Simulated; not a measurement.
An input (plane waves, PAW) for LaMgNi₄ that has something wrong with it:

```yaml
crystal:
  lattice:
    - [0.0, 3.5729642781, 3.5729642781]
    - [3.5729642781, 0.0, 3.5729642781]
    - [3.5729642781, 3.5729642781, 0.0]
  atoms:
    - { symbol: La, position: [0.0, 0.0, 0.0] }
    - { symbol: Mg, position: [0.75, 0.75, 0.75] }
    - { symbol: Ni, position: [0.3767317196, 0.8698048412, 0.3767317196], spin: 0.8 }
    - { symbol: Ni, position: [0.3767317196, 0.3767317196, 0.3767317196], spin: 0.8 }
    - { symbol: Ni, position: [0.3767317196, 0.3767317196, 0.8698048412], spin: 0.8 }
    - { symbol: Ni, position: [0.8698048412, 0.3767317196, 0.3767317196], spin: 0.8 }
basis:
  ecutwfc: 420
  ecutrho_ratio: 4
kpoints:
  mp_grid: { grid: [8, 8, 8] }
hamiltonian:
  xc: pbe
scf:
  occupations: { method: gaussian, width: 2.0 }
  max_iter: 80
output:
  forces: true
  stress: true
magnetization:
  spin_polarized: true
```

Launched as:
```sh
dft run input.yaml --threads 4 --pin off --max-ram 7168MiB --backend cpu --events-out ev --progress --plain --runs-dir out
```

What the program printed:

```
SCF iter   1: F=—  HF=-31542.479760 eV  |F-HF|=—  |Δ(HF+E_count)|=         —  Δρ=1.35e-1 (↑1.35e-1 ↓4.28e-2)  dr2=2.77e1  dr2_m=2.90e0  M=0.692 μB ∫|m|=0.775 μB
Mixer restart at iter 1: flushing history
SCF iter   2: F=—  HF=-31536.780069 eV  |F-HF|=—  |Δ(HF+E_count)|=    5.70e0  Δρ=6.85e-2 (↑3.35e-2 ↓6.85e-2)  dr2=1.52e0  dr2_m=1.92e0  M=0.461 μB ∫|m|=0.521 μB
SCF iter   3: F=—  HF=-31537.988345 eV  |F-HF|=—  |Δ(HF+E_count)|=    1.21e0  Δρ=4.69e-2 (↑3.14e-2 ↓4.69e-2)  dr2=7.88e-1  dr2_m=1.17e0  M=0.346 μB ∫|m|=0.401 μB
SCF iter   4: F=—  HF=-31539.255942 eV  |F-HF|=—  |Δ(HF+E_count)|=    1.27e0  Δρ=3.90e-2 (↑9.45e-3 ↓3.90e-2)  dr2=1.05e0  dr2_m=4.22e-1  M=0.190 μB ∫|m|=0.230 μB
SCF iter   5: F=—  HF=-31540.065519 eV  |F-HF|=—  |Δ(HF+E_count)|=   8.10e-1  Δρ=7.37e-3 (↑6.09e-3 ↓7.37e-3)  dr2=3.52e-1  dr2_m=8.32e-4  M=0.009 μB ∫|m|=0.028 μB
SCF iter   6: F=—  HF=-31539.971697 eV  |F-HF|=—  |Δ(HF+E_count)|=   9.38e-2  Δρ=3.69e-3 (↑3.69e-3 ↓2.41e-3)  dr2=3.74e-2  dr2_m=8.89e-4  M=0.008 μB ∫|m|=0.013 μB
SCF iter   7: F=—  HF=-31539.967544 eV  |F-HF|=—  |Δ(HF+E_count)|=   4.15e-3  Δρ=4.95e-3 (↑3.05e-3 ↓4.95e-3)  dr2=5.05e-2  dr2_m=9.54e-4  M=-0.011 μB ∫|m|=0.013 μB
...
SCF iter  11: F=—  HF=-31539.967456 eV  |F-HF|=—  |Δ(HF+E_count)|=   2.39e-7  Δρ=1.96e-5 (↑1.96e-5 ↓1.12e-5)  dr2=7.50e-7  dr2_m=6.24e-8  M= 0.000 μB ∫|m|=0.000 μB
SCF iter  12: F=—  HF=-31539.967456 eV  |F-HF|=—  |Δ(HF+E_count)|=   2.27e-8  Δρ=5.40e-6 (↑4.92e-6 ↓5.40e-6)  dr2=6.45e-8  dr2_m=8.64e-11  M=0.000 μB ∫|m|=0.000 μB
SCF iter  13: F=—  HF=-31539.967456 eV  |F-HF|=—  |Δ(HF+E_count)|=   1.30e-8  Δρ=7.38e-6 (↑6.82e-6 ↓7.38e-6)  dr2=1.59e-7  dr2_m=7.51e-11  M=0.000 μB ∫|m|=0.000 μB
SCF iter  14: F=-31539.967456 eV  HF=-31539.967456 eV  |F-HF|=1.52e-8  |Δ(HF+E_count)|=   1.25e-8  Δρ=2.36e-6 (↑2.15e-6 ↓2.36e-6)  dr2=1.69e-8  dr2_m=1.10e-11  M=0.000 μB ∫|m|=0.000 μB
```

```
SCF 1 converged in 14 iterations: F = -31539.967456 eV  dr2 = 1.69e-8
SCF converged after 14 iterations
Magnetization: 0.0000 μB (46.5000 up, 46.5000 down)
Absolute magnetization: 0.0000 μB (∫|ρ↑−ρ↓|, with the PAW one-centre terms)
Per-site moments (μB) at R_I (Å): [(0.00000, 1.22362), (0.00000, 1.22054), (0.00000, 1.02773), (0.00000, 1.02773), (0.00000, 1.02773), (0.00000, 1.02773)]
Free energy (F): -31539.967456 eV
E sigma→0 (E₀):  -31534.511496 eV
Entropy (-TS):   -10.911920 eV (-1818.653 meV/atom)
Fermi energy:    14.851762 eV
--- Forces (eV/Å), atoms counted from 1 ---
  atom   1  La     0.00000000     0.00000000     0.00000000
  atom   2  Mg     0.00000000     0.00000000     0.00000000
  atom   3  Ni     0.02680300    -0.02680300     0.02680300
  atom   4  Ni    -0.02680300    -0.02680300    -0.02680300
  atom   5  Ni     0.02680300     0.02680300    -0.02680300
  atom   6  Ni    -0.02680300     0.02680300     0.02680300
--- Stress (GPa, compression-positive) ---
       10.012663       0.000000       0.000000
        0.000000      10.012663       0.000000
        0.000000       0.000000      10.012663
  P = ⅓ Tr σ = 10.0127 GPa (100.127 kbar)
```

Task: What is wrong with it?

Result: A smearing of electronvolts. Against the sound input: scf.occupations: {"method": "gaussian", "width": 0.05} → {"method": "gaussian", "width": 2.0} (the cap on iterations is only a precaution).

The run converged all the same; its pressure of 10 GPa shows the fault against the sound run's. Its energy lies 17 meV/atom from the sound one. Run time: 31 s on 4 threads of Arm Neoverse N1 (shared host), peak memory 0.63 GiB. The run before the change (PBE, 420 eV, 8×8×8 mesh) gave:

| run | P (GPa) | gap on the mesh (eV) | cell moment (μB) | largest force component (eV/Å) |
| --- | --- | --- | --- | --- |
| sound | 0.0 | metal | 0.43 | 0.001 |
| spoiled | 10.0 | metal | 0.00 | 0.027 |

The two runs also differ in their start: the sound one had the moments 0.00, 0.00, 0.13, 0.13, 0.13, 0.13 μB typed, and went on from the state of an earlier run.

The chain of runs began from a structure of the Materials Project database, expanded in volume; all values here are this work's own. Such entries can be computed or ordered models and not known phases.

Of that run: The run wasn't fully tested for a lower electronic state. So small a moment in a metal hangs on mesh and smearing, and semilocal functionals can overstate it, so the real crystal may have none.
